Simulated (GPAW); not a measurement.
# SiC (Moissanite 3C) (F-43m) in GPAW: further runs

One crystal, SiC (Moissanite 3C), is run at these levels: PBE; tasks: single point.

Program: GPAW 26.7.0. These are calculated values, not measurements. Logs are shortened: lines on timing, memory, paths and dates and some standing lists are left out, and cuts for length are marked. The log counts tension as positive stress, the text compression.

**Measured values to compare with.**

“Insight into the structural, elastic and electronic properties of a new orthorhombic 6O-SiC polytype”, 2020, pmc:7200658 quotes, for a bulk crystal of SiC: band gap 2.4 eV (indirect).

How close the calculation comes is told below.

### 1 The crystal as given

Symmetry: F-43m, No. 216, cubic system. Conventional cell: a = 4.358 Å, b = 4.358 Å, c = 4.358 Å, α = 90.00°, β = 90.00°, γ = 90.00°. Around Si (site symmetry -43m) lie 4 C at 1.89 Å. Around C (site symmetry -43m) lie 4 Si at 1.89 Å.

### 2 Single point, PBE

run.py

```python
from ase.dft.bandgap import bandgap
from ase.io import read, write
from ase.units import GPa
from gpaw import GPAW, PW

atoms = read('POSCAR')

calc = GPAW(mode=PW(600),
            xc='PBE',
            kpts={'size': (8, 8, 8), 'gamma': True},
            occupations={'name': 'fermi-dirac', 'width': 0.01},
            nbands=11,
            convergence={'density': 1e-05, 'energy': 1e-05},
            maxiter=150,
            txt='gpaw.txt')
atoms.calc = calc
energy = atoms.get_potential_energy()
forces = atoms.get_forces()
stress = atoms.get_stress()
calc.write('gs.gpw')
write('result.traj', atoms)
print(f'Energy: {energy:.6f} eV')
print('Forces (eV/A):')
print(forces.round(4))
print('Stress (GPa):', (stress / GPa).round(3))
print('Fermi level:', round(calc.get_fermi_level(), 4), 'eV')
print(f'Gap: {bandgap(calc)[0]:.4f} eV, direct: {bandgap(calc, direct=True)[0]:.4f} eV')
```

POSCAR

```
SiC
1.0
    0.0000000000      2.1790000000      2.1790000000
    2.1790000000      0.0000000000      2.1790000000
    2.1790000000      2.1790000000      0.0000000000
Si C
1 1
Direct
    0.0000000000      0.0000000000      0.0000000000
    0.7500000000      0.7500000000      0.7500000000
```

Potentials or basis: GPAW PAW data sets (gpaw-data 1.2.1), pw.

Launch:

```bash
> OMP_NUM_THREADS=1 python run.py
```

gpaw.txt:

```text
__  _  _
 | _ |_)|_||  |
 |__||  | ||/\| - 26.7.0

Input parameters:
  mode=PW(ecut=600.0),
  convergence={'density': 1e-05, 'energy': 1e-05},
  kpts=MonkhorstPack(size=(8, 8, 8), gamma=True),
  maxiter=150,
  nbands=11,
  occupations=Occupations(name='fermi-dirac', width=0.01),
  xc=XC(name='PBE')

Diagonalizing LCAO Hamiltonian
Converting LCAO to pw mode

                 C

       Si

Atoms  # Å, Bohr magnetons
|   | symbol |        x |        y |        z |    initial magnetic moments |
|---|--------|----------|----------|----------|-----------------------------|
| 0 |     Si | 0.000000 | 0.000000 | 0.000000 | ( 0.0000,  0.0000,  0.0000) |
| 1 |      C | 3.268500 | 3.268500 | 3.268500 | ( 0.0000,  0.0000,  0.0000) |

Unit cell  # Å
| periodic |        x |        y |        z |  lengths |    angles |
|----------|----------|----------|----------|----------|-----------|
|      yes | 0.000000 | 2.179000 | 2.179000 | 3.081571 | 60.000000 |
|      yes | 2.179000 | 0.000000 | 2.179000 | 3.081571 | 60.000000 |
|      yes | 2.179000 | 2.179000 | 0.000000 | 3.081571 | 60.000000 |

Number of symmetries: 24
Symmetry operations  # r_c * U_cc + t_c -> r_c
|    | kind |            matrix            |
|----|------|------------------------------|
|  0 |  E   |  1, 0, 0,  0, 1, 0,  0, 0, 1 |
|  1 |  σ   |  1, 0, 0,  0, 0, 1,  0, 1, 0 |
|  2 |  σ   |  1, 0,-1,  0, 1,-1,  0, 0,-1 |
|  3 |  C3  |  1, 0,-1,  0, 0,-1,  0, 1,-1 |
|  4 |  C3  |  1,-1, 0,  0,-1, 1,  0,-1, 0 |
|  5 |  σ   |  1,-1, 0,  0,-1, 0,  0,-1, 1 |
|  6 |  σ   |  0, 1, 0,  1, 0, 0,  0, 0, 1 |
|  7 |  C3  |  0, 1, 0,  0, 0, 1,  1, 0, 0 |
|  8 |  C2  |  0, 1,-1,  1, 0,-1,  0, 0,-1 |
|  9 |  S4  |  0, 1,-1,  0, 0,-1,  1, 0,-1 |
| 10 |  C3  |  0, 0, 1,  1, 0, 0,  0, 1, 0 |
| 11 |  σ   |  0, 0, 1,  0, 1, 0,  1, 0, 0 |
| 12 |  S4  |  0, 0,-1,  1, 0,-1,  0, 1,-1 |
| 13 |  C3  |  0, 0,-1,  0, 1,-1,  1, 0,-1 |
| 14 |  S4  |  0,-1, 1,  1,-1, 0,  0,-1, 0 |
| 15 |  C2  |  0,-1, 1,  0,-1, 0,  1,-1, 0 |
| 16 |  C3  |  0,-1, 0,  1,-1, 0,  0,-1, 1 |
| 17 |  S4  |  0,-1, 0,  0,-1, 1,  1,-1, 0 |
| 18 |  S4  | -1, 1, 0, -1, 0, 1, -1, 0, 0 |
| 19 |  C3  | -1, 1, 0, -1, 0, 0, -1, 0, 1 |
| 20 |  C3  | -1, 0, 1, -1, 1, 0, -1, 0, 0 |
| 21 |  S4  | -1, 0, 1, -1, 0, 0, -1, 1, 0 |
| 22 |  σ   | -1, 0, 0, -1, 1, 0, -1, 0, 1 |
| 23 |  C2  | -1, 0, 0, -1, 0, 1, -1, 1, 0 |

BZ-sampling:
  Number of BZ points: 512
  Number of IBZ points: 29

  Monkhorst-Pack size: [8, 8, 8]
  Monkhorst-Pack shift: [0.0625, 0.0625, 0.0625]

K-points  # in reciprocal-cell coordinates
|     |                                coordinates |     weight |
|-----|--------------------------------------------|------------|
|   0 | (  0.00000000,   0.00000000,   0.00000000) | 0.00195312 |
|   1 | (  0.12500000,   0.12500000,   0.00000000) | 0.01171875 |
|   2 | (  0.12500000,   0.12500000,   0.12500000) | 0.01562500 |
|   3 | (  0.25000000,   0.12500000,   0.12500000) | 0.02343750 |
|   4 | (  0.25000000,   0.25000000,   0.00000000) | 0.01171875 |
|   5 | (  0.25000000,   0.25000000,   0.12500000) | 0.04687500 |
|   6 | (  0.25000000,   0.25000000,   0.25000000) | 0.01562500 |
|   7 | (  0.37500000,   0.25000000,  -0.37500000) | 0.04687500 |
|   8 | (  0.37500000,   0.25000000,   0.12500000) | 0.04687500 |
|   9 | (  0.37500000,   0.25000000,   0.25000000) | 0.04687500 |
| ... |                                            |            |
|  28 | (  0.50000000,   0.50000000,   0.50000000) | 0.00781250 |

Plane wave coefficients: 701
Cutoff: 600.0 eV

Spin-components: 1 (collinear spins)
Bands:           11
Projectors:      10
Spin-degeneracy: 2
Datatype:        complex128

Density:
  Valence electrons: 8.0
  Components: 1
  Grid points: [18 18 18]
  Charge: 0.0  # |e|

Potential:
  Grid points: [18 18 18]

species:
  Si:
    name:    Silicon
    Z:       14.0
    valence: 4
    core:    10
    charge:  0.0  # [|e|]
    compensation charges:
      type: gauss
      rc: 0.33  # [Å]
      lmax: 2
    cutoffs:
      filter: 1.86  # [Å]
      core: 2.06  # [Å]
    projectors
    | kind |    occ | energy [eV] | rcut [Å] |
    |------|--------|-------------|----------|
    |   3s |  2.000 |     -10.812 |    1.058 |
    |   3p |  2.000 |      -4.081 |    1.058 |
    |    s |        |      16.399 |    1.058 |
    |    p |        |      23.130 |    1.058 |
    |    d |        |       0.000 |    1.058 |

    Using partial waves for Si as LCAO basis

  C:
    name:    Carbon
    Z:       6.0
    valence: 4
    core:    2
    charge:  0.0  # [|e|]
    compensation charges:
      type: gauss
      rc: 0.20  # [Å]
      lmax: 2
    cutoffs:
      filter: 1.14  # [Å]
      core: 1.14  # [Å]
    projectors
    | kind |    occ | energy [eV] | rcut [Å] |
    |------|--------|-------------|----------|
    |   2s |  2.000 |     -13.751 |    0.635 |
    |   2p |  2.000 |      -5.284 |    0.635 |
    |    s |        |      13.461 |    0.635 |
    |    p |        |      21.927 |    0.635 |
    |    d |        |       0.000 |    0.635 |

    Using partial waves for C as LCAO basis

Reference energy: -8913.972366  # eV

eigensolver:
  PPCG
  Converge bands: occupied
  niter=2

density mixing:
  MSR1-Mixer
  Pratt-step length: 0.05
  Maximum mixing coefficient: 0.75
  Old densities: 10
  SVD Regularization: 0.005
  Good broyden scale: 1.0
  Trust region scale: 1.0
  Backstep threshold: 4.0
  History deletion threshold: 6.0
  Fourier metric: weight=20.0, sigma=0.015

occupation numbers:
  Fermi-Dirac:
    width: 0.0100  # eV

poisson solver:
  ecut: 4800.0  # eV

xc functional:
  name: PBE with 2 nearest neighbor stencil

convergence criteria:
- Maximum integral of absolute [dens]ity change: 1e-05 electrons / valence electron
- Maximum [total energy] change in last 3 cyles: 1e-05 eV / valence electron
- Maximum integral of absolute [eigenst]ate change: 4e-08 eV^2 / valence electron
maximum number of iterations: 150

SCF iterations
|iter     | |      energy | eigst |  dens |
|---------|-|-------------|-------|-------|
|iter:   1| |  -16.588372 | -0.16 |       |
|iter:   2| |  -16.212610 | -2.46 | -0.56 |
|iter:   3| |  -14.961574 | -1.01 | -0.61 |
|iter:   4| |  -14.967258 | -2.95 | -1.32 |
|iter:   5| |  -14.970576 | -3.51 | -1.69 |
|iter:   6| |  -14.970642 | -5.51 | -2.68 |
|iter:   7| |  -14.970648c| -6.70 | -3.26 |
|iter:   8| |  -14.970648c| -8.33c| -4.13 |
|iter:   9| |  -14.970648c| -8.53c| -5.07c|

Converged in 9 steps
Energy contributions relative to reference atoms: (reference = -8913.972366)

Energy contributions:
  Kinetic:          16.274150
  Coulomb:         -13.701453
  Zero:             -0.018216
  External:          0.000000
  Xc:              -17.525129
  Entropy:          -0.000000
  Spinorbit:         0.000000
  ----------------------------
  Free energy:     -14.970648
  Extrapolated:    -14.970648

dipole moment: (-8.048356, -8.048356, -8.048356)  # |e|*Ang

Fermi level: 9.347
Eigenvalues  # (at kpt = [0.000, 0.000, 0.000])
| band index |      eig [eV] | occ [0-2] |
|------------|---------------|-----------|
|          0 |        -7.164 |     2.000 |
|          1 |         8.250 |     2.000 |
|          2 |         8.250 |     2.000 |
|          3 |         8.250 |     2.000 |
|          4 |        14.511 |     0.000 |
|          5 |        15.551 |     0.000 |
|          6 |        15.551 |     0.000 |
|          7 |        15.551 |     0.000 |
|          8 |        22.762 |     0.000 |
|          9 |        22.762 |     0.000 |
|         10 |        24.741 |     0.000 |

Gap: 1.349 eV
Transition (v -> c):
  (s=0, k=0, n=3, [0.00, 0.00, 0.00]) -> (s=0, k=24, n=4, [0.50, 0.50, 0.00])
Direct/indirect transitions are different
Direct gap: 4.542 eV
Transition at: (s=0, k=24, n=3, [0.50, 0.50, 0.00])

Forces  # eV/Ang
|        x |       y |       z |
|----------|---------|---------|
|  0.00000 | 0.00000 | 0.00000 |  # Si   0
| -0.00000 | 0.00000 | 0.00000 |  # C    1

Stress tensor  # eV/Ang^3
|         x |         y |         z |
|-----------|-----------|-----------|
| -0.029536 | -0.000000 | -0.000000 |
| -0.000000 | -0.029536 |  0.000000 |
| -0.000000 |  0.000000 | -0.029536 |

# Writing to gs.gpw (mode='')
```

It took 6.8 s on 1 thread of Arm Neoverse V1, shared host; peak memory 0.13 GiB.

What came out:

* Free energy: -14.9706 eV
* Pressure: 4.7 GPa
* Band gap on the k mesh: 1.35 eV, indirect (least direct gap 4.54 eV)

Caveat: the cutoff is short for stress and forces, so pressures can be off by a GPa or more.

### 3 Single point, PBE (volume scaled by 0.96)

run.py, as its differences from that of step 2:

```diff
@@ -5,7 +5,7 @@
 
-atoms = read('POSCAR')
+atoms = read('SiC.cif')
 
-calc = GPAW(mode=PW(600),
+calc = GPAW(mode=PW(550),
             xc='PBE',
-            kpts={'size': (8, 8, 8), 'gamma': True},
+            kpts={'size': (9, 9, 9), 'gamma': True},
             occupations={'name': 'fermi-dirac', 'width': 0.01},
```

SiC.cif

```cif
data_SiC
_cell_length_a 3.03992339
_cell_length_b 3.03992339
_cell_length_c 3.03992339
_cell_angle_alpha 60.00000000
_cell_angle_beta 60.00000000
_cell_angle_gamma 60.00000000
_space_group_name_H-M_alt 'P1'
_space_group_name_Hall 'P 1'
_space_group_IT_number 1
loop_
_space_group_symop_operation_xyz
'x,y,z'
loop_
_atom_site_label
_atom_site_type_symbol
_atom_site_symmetry_multiplicity
_atom_site_Wyckoff_symbol
_atom_site_fract_x
_atom_site_fract_y
_atom_site_fract_z
_atom_site_occupancy
Si1 Si 1 a 0.0000000000 0.0000000000 0.0000000000 1
C1 C 1 a 0.7500000000 0.7500000000 0.7500000000 1
```

Potentials or basis: GPAW PAW data sets (gpaw-data 1.2.1), pw.

Launch:

```bash
> OMP_NUM_THREADS=1 python run.py
```

Run time: 7.9 s. Hardware: 1 thread of Arm Neoverse V1, shared host; peak memory 0.13 GiB.

These settings aren't checked as converged: the numbers below hold their error.

What came out:

| Item | Value |
| --- | --- |
| Free energy | -14.9207 eV |
| Pressure | 14.9 GPa |
| Band gap on the k mesh | 1.46 eV, indirect (least direct gap 4.67 eV) |

Caveat: the cutoff is short for stress and forces, so pressures can be off by a GPa or more; an odd mesh through Γ misses points on the zone boundary, where band edges often lie.

### 4 Against experiment

Step 2. A measured gap of SiC is 2.4 eV (indirect; quoted in “Insight into the structural, elastic and electronic properties of a new orthorhombic 6O-SiC polytype”, 2020, pmc:7200658); the calculated 1.35 eV misses it by -1.05 eV. The value is that of PBE on a finite k mesh, which can miss the band edges, without temperature or zero-point motion. Semilocal functionals fall short of measured gaps as a rule.
